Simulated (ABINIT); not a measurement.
TaN:

```
Ta N
1.0
     0.00000    2.21132    2.21132
     2.21132    0.00000    2.21132
     2.21132    2.21132    0.00000
Ta N
1 1
Direct
  0.50000 0.50000 0.50000
  0.00000 0.00000 0.00000
```

The cell comes from a database or a generator and needn't be the stable form of this composition.

Base run:

* Program: ABINIT 10.8.3 (patched build)
* Functional: RPBE
* Potentials or basis: JTH PAW PBE v2.0
* Cutoff: 844 eV
* k mesh: 10 × 10 × 10
* Occupations: fermi-dirac, width 0.05 eV
* Spin: no spin polarisation

Its results: band gap on the k mesh none (metal or under the smearing width); pressure 2.9 GPa.

After a change of settings the same cell gave: band gap on the k mesh none (metal or under the smearing width); pressure -8.1 GPa. Which change was it?
A. functional from RPBE to SCAN
B. functional from RPBE to revPBE
C. functional from RPBE to PW91
D. functional from RPBE to PBE

A.

Caveats: the PAW data sets were made with another functional, which shifts forces and pressure a little.

Run times: 11 timed runs behind this (inputs of 2 atoms) took 32 s to 2.4 min of wall time each (median 38 s), on one thread of Arm Neoverse V2. Among them: revPBE single point, 37 s; SCAN single point, 2.3 min. Each time covers all that its run computed. The hosts were shared with other jobs, which can slow a run.
